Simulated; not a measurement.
## Point defect: Cu on a Zn site in ZnS

The calculation used DFT PBE, scalar-relativistic, plane waves, PAW. (420 eV cutoff, 2×2×2 k-mesh, Gaussian smearing of 0.01 eV, collinear spin)

Host crystal, relaxed:

```
Zn S
1.0
     1.92366    1.11062   12.59321
    -1.92366    1.11062   12.59321
     0.00000   -2.22125   12.59321
Zn S
4 4
Direct
  0.58336 0.58336 0.58336
  0.99990 0.99990 0.99990
  0.41656 0.41656 0.41656
  0.16669 0.16669 0.16669
  0.35407 0.35407 0.35407
  0.10418 0.10418 0.10418
  0.52096 0.52096 0.52096
  0.93751 0.93751 0.93751
```

Supercell of 32 atoms, rows in host cell vectors: 0 -2 2; -2 0 2; -1 -1 1. Atoms relax at the host's cell, keeping the symmetry that the supercell leaves at the site. The cell is small, so energies carry finite-size errors of tenths of an eV. The host's Kohn–Sham gap is 2.04 eV. Atoms are taken from and returned to the elements' standard states.

The starting moments were lost, and the run ended without a moment.

Defect: Cu on a Zn site at (0.583, 0.583, 0.583) of the host cell.

Task: What is the formation energy of the neutral defect?

Result: 1.65 eV.

Task: Does the neutral defect carry a moment, and how do its surroundings relax?

Result: It adds no moment. The nearest neighbours before are 4 S at 2.36 Å; after relaxation the atoms near the site are 4 S at 2.32 Å; the largest move is 0.04 Å.

Timing: 5 of the runs behind this took 5.4 to 92 s of wall time each (median 10 s), on 1 to 10 threads of Intel Xeon 6975P-C (Granite Rapids) or Intel Xeon Platinum 8259CL (Skylake/Cascade Lake), where recorded. Among them: PBE single point, 5.6 s on 4 threads; PBE relaxation, 92 s on 4 threads. This isn't a like-for-like benchmark. Some machines were shared, so the times are rough. The program was a development build.
